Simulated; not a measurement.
How much do the gradients of ZnCr2Se4 depend on the method?

Cell: a computed structure from the Materials Project (it need not be an observed phase), its atoms then relaxed with PBE in this cell.

```cif
data_ZnCr2Se4
_symmetry_space_group_name_H-M 'Fd-3m:1'
_symmetry_Int_Tables_number 227
_cell_length_a 10.5417
_cell_length_b 10.5417
_cell_length_c 10.5417
_cell_angle_alpha 90.000
_cell_angle_beta 90.000
_cell_angle_gamma 90.000
loop_
_atom_site_label
_atom_site_type_symbol
_atom_site_symmetry_multiplicity
_atom_site_Wyckoff_symbol
_atom_site_fract_x
_atom_site_fract_y
_atom_site_fract_z
Zn Zn 8 a 0.5000 0.5000 0.0000
Cr Cr 16 d 0.1250 0.1250 0.6250
Se Se 32 e 0.6354 0.3646 0.1354
```

One atom of each set is listed; the run and its k-mesh use a cell of 14 atoms with edges of 7.45, 7.45, 7.45 Å.

First run. Computed with an electronic-structure code: DFT, PBE, plane waves and PAW, scalar-relativistic, collinear spin, 420 eV cutoff, Γ-centred 8×8×8 k-points, Fermi–Dirac smearing 0.05 eV. Start moments as typed (μB): 3 on each Cr, none on the rest.

| site | V_zz (10²¹ V/m²) | η | m (μB) |
| --- | --- | --- | --- |
| Cr | -1.11 | 0.00 | 2.81 |
| Se | 7.75 | 0.00 | -0.07 |

Second run. The same atoms and settings, except that the functional is LDA.

(1) Given the first result, estimate the second.

## Answers

(1) 

```tsv
site	V_zz	η	change of V_zz	m (μB)
Cr	-1.11	0.00	0.00	2.78
Se	7.80	0.00	+0.05	-0.06
```

The largest change of V_zz is on Se, from 7.75 to 7.80. In per cent, |V_zz| changes by +1 on Se (all sites that start above 2). Sites without a gradient aren't listed. The absolute magnetisation of the cell goes from 13.6 to 13.4 μB.

The run finds no gap above 0.1 eV (a metal, or nearly one), so the gradients can move by 10 % or more with the k-mesh. Semilocal functionals can leave a metal where correlation in the d or f shell opens a gap in the real compound, and that would change the values at and beside Cr. All moments are parallel here, as the start or the cell imposes; many such compounds order antiparallel, where fields and spin densities carried over to other atoms largely cancel. The magnetic order is the one that the run reached from its start moments, not necessarily the measured one.
For the second run: At this cell the LDA pressure is -6 GPa, so with LDA the cell would shrink if it were relaxed.

Of two timed runs behind this (inputs of 14 atoms), the shorter took 34 s of wall time and the longer 54 s, on 4 threads of AMD EPYC 9R45 (Zen 5). Launch command: `dft run input.yaml --threads 4 --pin off --max-ram 10240MiB --backend cpu --events-out ev --progress --plain --runs-dir out`. The hosts were shared with other jobs. The program was a development build.
